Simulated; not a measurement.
Perturbing K₃NaSe₂O₈

Base: a structure deposited in the COD, its atoms then relaxed with PBE in this cell.

```xyz
28
Lattice="5.0810 -2.9335 0.0000 5.0810 2.9335 0.0000 0.0000 0.0000 15.0210" Properties=species:S:1:pos:R:3 pbc="T T T"
K     6.8310   -0.1527    6.1802
K     3.3310   -0.1527    1.3303
K     3.3310    0.1527    8.8408
K     6.8310    0.1527   13.6907
K     5.0810    2.6072    3.7553
K     5.0810   -2.6072   11.2658
Na    0.0000    0.0000    0.0000
Na    0.0000    0.0000    7.5105
Se    6.7309   -0.1083    2.0438
Se    3.4311   -0.1083    5.4667
Se    3.4311    0.1083   12.9772
Se    6.7309    0.1083    9.5543
O     6.8194    0.2980    3.6382
O     3.3426    0.2980    3.8723
O     3.3426   -0.2980   11.3828
O     6.8194   -0.2980   11.1487
O     5.9348    1.1133    1.2196
O     4.2272    1.1133    6.2909
O     4.2272   -1.1133   13.8014
O     5.9348   -1.1133    8.7301
O     5.9090   -1.5365    1.7853
O     4.2530   -1.5365    5.7252
O     4.2530    1.5365   13.2357
O     5.9090    1.5365    9.2958
O     8.2608   -0.2409    1.3840
O     1.9012   -0.2409    6.1265
O     1.9012    0.2409   13.6370
O     8.2608    0.2409    8.8945
```

Atom numbers follow the list; atoms alike are taken as one site, whose name carries the number of the first.

The numbers come from a DFT calculation (PBE, plane waves and PAW, scalar-relativistic, 420 eV cutoff, Γ-centred 4×4×2 k-points, Fermi–Dirac smearing 0.02 eV).

Problem. Variant: atom 17 (O) moved by 0.15 Å along (0.083, 0.004, 0.125) Å. What happens to the gradients (10²¹ V/m²)?

Solution. 

```
site  atoms  V_zz base  η base  V_zz variant  η variant
  K1      1      -1.08    0.51         -1.14       0.46
  K2      2      -1.08    0.51         -1.17       0.37
  K4      4      -1.08    0.51         -0.76       0.78
  K5      5       0.98    0.08          0.98       0.17
 Na7      7      -0.18    0.77          0.29       0.75
 Se9      9      -2.22    0.54          2.74       0.61
Se11     11      -2.22    0.54         -2.34       0.51
Se12     12      -2.22    0.54         -2.06       0.56
 O13     13      17.47    0.01         17.39       0.08
 O15     15      17.47    0.01         17.54       0.01
 O17     17      16.54    0.03         14.17       0.07
 O21     21      17.04    0.02         16.85       0.01
 O23     23      17.04    0.02         17.00       0.01
 O25     25      16.69    0.01         16.39       0.03
```

The largest change of V_zz along a kept axis is on O17, from 16.54 to 14.17. In per cent, |V_zz| changes by -30 to +8 on K, -7 to +5 on Se, -14 to 0 on O (all sites that start above 0.5, bar those whose gradient vanishes or changes sign or whose main axis turns by over 40°). Where |V_zz| stays above 0.1 and the axes keep their order, η moves most on K4, from 0.51 to 0.78. On Se9, Na7 the largest principal value lies along another axis in the second run, so the two V_zz can't be compared directly. The table leaves out 14 of the 28 sites, with |V_zz| up to 17.53; their tensors move by 0.08 at most along any direction. The statements above cover all sites. The number of symmetry-distinct sites goes from 8 to 28.

For the variant: The atoms aren't relaxed after the move (largest force 4.2 eV/Å).

Cost: of two timed runs behind this (inputs of 28 atoms), the shorter took 29 s of wall time and the longer 52 s, on 4 threads of Intel Xeon 6975P-C (Granite Rapids). Launch command: `dft run input.yaml --threads 4 --pin off --max-ram 8192MiB --backend cpu --events-out ev --progress --plain --runs-dir out`. The hosts were shared, and the program was a development build.
